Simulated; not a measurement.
# Zone-centre modes in SiO2

Level of theory: DFT r2SCAN, scalar-relativistic, plane waves, PAW. Settings: plane waves to 500 eV, k-mesh 6×6×4 (Γ-centred), Gaussian smearing 0.05 eV. No spin polarisation.

The undisturbed cell (relaxed at this level):

```xyz
9
Lattice="4.9250 0.0000 0.0000 -2.4625 4.2651 0.0000 0.0000 0.0000 5.4175" Properties=species:S:1:pos:R:3 pbc="T T T"
Si    2.3115    0.0000    1.8058
Si   -1.1558    2.0018    3.6116
Si    1.3067    2.2633    0.0000
O     1.3750    1.1448    1.1644
O     3.2461    0.6184    2.9702
O     2.7664    2.5020    4.7760
O     0.3039    1.7632    4.2531
O    -1.0875    3.1204    2.4473
O     0.7836    3.6467    0.6414
```

Harmonic modes by finite displacements of 0.02 Å, without the LO–TO term.

Problem. At this geometry, is the structure stable against these modes?

Solution. Yes: no mode is imaginary beyond 10 cm⁻¹, and only the three translations lie near zero.

Problem. List the wavenumbers in cm⁻¹.

Solution. 0, 0, 0, 129, 129, 209, 263, 263, 353, 360, 390, 390, 447, 447, 463, 493, 694, 694, 776, 795, 795, 1072, 1072, 1080, 1088, 1164, 1164.

Cost: 1 run of about 5.5 core-minutes, on Oxide Virtual Turin-like Processor (Zen 5) (shared hosts).